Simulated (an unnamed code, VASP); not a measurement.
## One calculation of TlCl, two programs

```
CELL_PARAMETERS angstrom
0.00000 2.90660 2.90660
2.90660 0.00000 2.90660
2.90660 2.90660 0.00000
ATOMIC_POSITIONS crystal
Tl 0.00000 0.00000 0.00000
Cl 0.50000 0.50000 0.50000
```

Alike in both runs: task single point; functional PBE; k mesh 8 × 8 × 8; occupations gaussian, width 0.02 eV; no spin polarisation.

|  | VASP | unnamed code |
| --- | --- | --- |
| version | VASP 6.6.1 | unnamed code |
| potentials or method | VASP PAW PBE potentials, release 64 (Tl_d, Cl) | scalar-relativistic, plane waves, PAW |
| plane-wave cutoff (eV) | 520 | 420 |
| valence electrons in the cell | 20 | 20 |

The unnamed code gave:

```
gap on the k mesh at the Fermi level (eV) : 0.94
least direct gap on the mesh (eV)         : 0.94
pressure (GPa)                            : 15.0
```

Q: Estimate VASP's values.

A: gap on the k mesh at the Fermi level (eV): 0.95; least direct gap on the mesh (eV): 0.95; pressure (GPa): 14.9.

The functional is the same, so the differences come from potentials, cutoffs and numerics.

Caveats: spin-orbit coupling is left out, which as a rule narrows the gap of such compounds by several tenths of an eV. A k mesh can miss the band edges. Expect the measured gap to be larger: semilocal functionals such as PBE lack the derivative discontinuity.

Cost of the runs:

|  | VASP | unnamed code |
| --- | --- | --- |
| wall time | not given | 4.4 s |
| run on | 1 core | 1 thread |
| processor | AMD EPYC 9R45 (Zen 5) | not recorded |
| launch command | `mpirun -np 1 vasp_std > vasp.out` | `dft run input.yaml --threads 1 --pin off --max-ram 1331MiB --backend cpu --events-out ev --progress --plain --runs-dir out` |

Each time is that of a single run on a host shared with other jobs, which can slow it. A run may also have computed things that aren't shown. The unnamed code was a development build.
